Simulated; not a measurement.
Property card for Sc$_{6}$FeTe$_{2}$

The calculation used DFT PBEsol, scalar-relativistic, plane waves, PAW.

Plane waves to 420 eV, a k mesh through Γ of 6×6×10 on the computed 9-atom cell and Gaussian smearing (0.10 eV); no spin polarisation.

The structure is relaxed at this level of theory with its symmetry kept. Whether it is the stable form of this composition wasn't checked.

The structure is hexagonal, space group P-62m (No. 189). The conventional cell has a = 7.617 Å, b = 7.617 Å, c = 3.734 Å, α = 90.00°, β = 90.00°, γ = 120.00°. Around Sc (site symmetry m2m) lie 2 Fe at 2.58 Å. Sc (site symmetry m2m) is surrounded by 1 Fe at 2.94 Å and 4 Te at 3.01 Å and 4 Sc at 3.17 Å. Fe (site symmetry -62m) is surrounded by 9 Sc at 2.58 to 2.94 Å. Around Te (site symmetry -6) lie 9 Sc at 2.99 to 3.01 Å.

* Volume per atom: 20.85 Å³
* Formation energy from the elements' standard states (uncorrected): -0.676 eV/atom
* Kohn–Sham band gap: none (metal)
* Density of states at the Fermi level: 7.36 states/eV per cell
* Löwdin character within 0.5 eV of the Fermi level: Sc 3d 73 %, Fe 3d 14 %, unprojected 7 %
* Bulk modulus: 78 GPa
* Its pressure derivative: 4.4
* Bader charges (e): Sc (3 in the cell) 1.01, Sc (3 in the cell) 1.09, Fe (1 in the cell) -2.81, Te (2 in the cell) -1.75

Spin-orbit coupling is left out, which matters for the bands of heavy elements. Spin polarisation was left out, and a magnetic state may lie lower.

A ferromagnetic start lost its moments in a first run, so spin was left out; other magnetic orders weren't tried.

Time and hardware: 9 of the runs behind this needed 3.1 s to 4.5 min of wall time each (median 49 s), on 1 to 4 threads of AMD EPYC 9R45 (Zen 5), where recorded. Of these: PBEsol fixed-volume relaxation (4 runs), 48 to 52 s each on 2 threads; PBEsol single point, 92 s on 2 threads; PBEsol cell relaxation, 4.5 min on 2 threads. The times give a sense of scale, and aren't a controlled comparison. Some hosts were shared with other jobs. The program was a development build.
